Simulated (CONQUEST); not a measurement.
The system is AlN.

```
Al N
1.0
     3.08863    0.00000    0.00000
     0.00000    3.08863    0.00000
     0.00000    0.00000    4.36799
Al N
2 2
Direct
  0.00000 0.00000 0.00000
  0.50000 0.50000 0.50000
  0.00000 0.50000 0.75000
  0.50000 0.00000 0.25000
```

Measurements of this composition are mostly on another form, of space group No. 186.

```yaml
Program: CONQUEST 1.3
Task: single point
Functional: PBE
Potentials_or_basis: PseudoDojo NC PBE, DZP, grid cutoff 150 Ha
k_mesh: 9 × 9 × 6
Occupations: fermi-dirac, width 0.05 eV
Spin: no spin polarisation
```

On this cell: pressure 7.1 GPa; largest force zero by symmetry; band gap on the k mesh 3.26 eV.

The same run follows on a disturbed copy (atoms moved at random, drawn with an rms of 0.05 Å):

```
CELL_PARAMETERS angstrom
3.08863 0.00000 0.00000
0.00000 3.08863 0.00000
0.00000 0.00000 4.36799
ATOMIC_POSITIONS crystal
Al 0.00846 0.00316 0.99719
Al 0.50846 0.50316 0.49719
N 0.49390 0.99580 0.25200
N 0.99390 0.49580 0.75200
```

Q: What does the disturbed cell give?

A: The energy moves by +10.6 meV/atom; pressure 7.5 GPa; largest force 0.776 eV/Å; band gap on the k mesh 3.11 eV.

Forces in eV/Å, atoms in the order of the input:
```
Al  -0.623 -0.371  0.275
Al  -0.623 -0.371  0.275
N    0.605  0.351 -0.275
N    0.605  0.351 -0.275
```

The forces don't sum to zero, so they hold noise of the program's grid.

Caveats: the box holds several primitive cells, so bands are folded and the points are those of the box's own zone; an odd mesh through Γ misses points on the zone boundary, where band edges often lie; the basis of atomic orbitals isn't converged, which shifts pressures, moduli and gaps; the run breaks the cell's symmetry a little (some runs).

Time and hardware: of two timed runs behind this (PBE single point), the shorter took 67 s of wall time and the longer 70 s, on one thread of AMD EPYC 9R45 (Zen 5). Launch command: `Conquest`. The hosts were shared with other jobs.
